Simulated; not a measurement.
The system is MnIr.

```
CELL_PARAMETERS angstrom
2.72590 0.00000 0.00000
0.00000 2.72590 0.00000
0.00000 0.00000 3.64300
ATOMIC_POSITIONS crystal
Ir 0.00000 0.00000 0.00000
Mn 0.50000 0.50000 0.50000
```

Base run:

```yaml
Program: an electronic-structure code
Functional: PBEsol
Potentials_or_basis: built-in PAW
Cutoff: "420 eV (not typed: the program's choice for these potentials)"
k_mesh: 10 × 10 × 7
Occupations: fermi-dirac, width 0.05 eV
Spin: no spin polarisation
```

Its results: band gap on the k mesh none (metal or under the smearing width); pressure -26.8 GPa.

Q: The run is repeated on the same cell with these changes: spin from no spin polarisation to collinear spin, antiferromagnetic start. What comes out?

A: Band gap on the k mesh none (metal or under the smearing width); pressure -20.2 GPa; net moment -1.56 μB per cell; site moments Ir +0.13; Mn -1.69 μB.

Caveats: the PAW data sets come from PBE, with cores solved anew for the run's functional, which leaves a small shift of forces and pressure.

Time and hardware: of two timed runs behind this (PBEsol single point; inputs of 2 atoms), the shorter needed 2.7 s of wall time and the longer 12 s, on 2 threads of AMD EPYC 7R43 (Zen 3). The hosts were shared, and the program was a development build.
